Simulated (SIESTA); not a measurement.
VClO:

```
V Cl O
1.0
     3.30000    0.00000    0.00000
     0.00000    3.78000    0.00000
     0.00000    0.00000    7.91000
V Cl O
2 2 2
Direct
  0.50000 0.00000 0.88520
  0.00000 0.50000 0.11480
  0.00000 0.00000 0.67210
  0.50000 0.50000 0.32790
  0.00000 0.00000 0.04580
  0.50000 0.50000 0.95420
```

Base run:

- Program: SIESTA 5.4.2
- Functional: PBEsol
- Potentials or basis: PseudoDojo 0.4 standard (PBEsol files)
- Basis: DZP (energy shift 0.003 Ry; two zetas on semicore shells)
- Grid cutoff: 800 Ry
- Energy shift: 0.003 Ry
- k mesh: 8 × 7 × 4
- Occupations: fermi-dirac, width 0.05 eV
- Spin: collinear spin, ferromagnetic start
- Starting moments: [2.0, 2.0, 0.0, 0.0, 0.0, 0.0] μB

Its results: band gap on the k mesh none (metal or under the smearing width); pressure -1.3 GPa; net moment 4.00 μB per cell; site moments V +2.09; Cl -0.03; O -0.06 μB; largest force 0.189 eV/Å.

Q: The run is repeated on the same cell with these changes: functional from PBEsol to LDA; potentials or basis from PseudoDojo 0.4 standard (PBEsol files) to PseudoDojo 0.4 standard (LDA files). What comes out?

A: Band gap on the k mesh none (metal or under the smearing width); pressure -5.2 GPa; net moment 4.00 μB per cell; site moments V +2.06; Cl -0.02; O -0.04 μB; largest force 0.387 eV/Å.

Caveats: the basis of atomic orbitals isn't converged, which shifts pressures, moduli and gaps; semilocal functionals often make such compounds metallic where correlation or magnetic order opens a gap, which also shifts bond lengths.

Not every run made on this cell is shown here.

Wall times with 6 atoms in the input: LDA band structure, 2.9 min on one thread of Arm Neoverse V1; PBEsol single point, 10 min on one thread of Intel Xeon at 2.5 GHz (Skylake/Cascade Lake). Launch command: `siesta VClO.fdf > VClO.out 2>&1`. Each time covers all that its run computed. The hosts were shared with other jobs, which can slow a run.
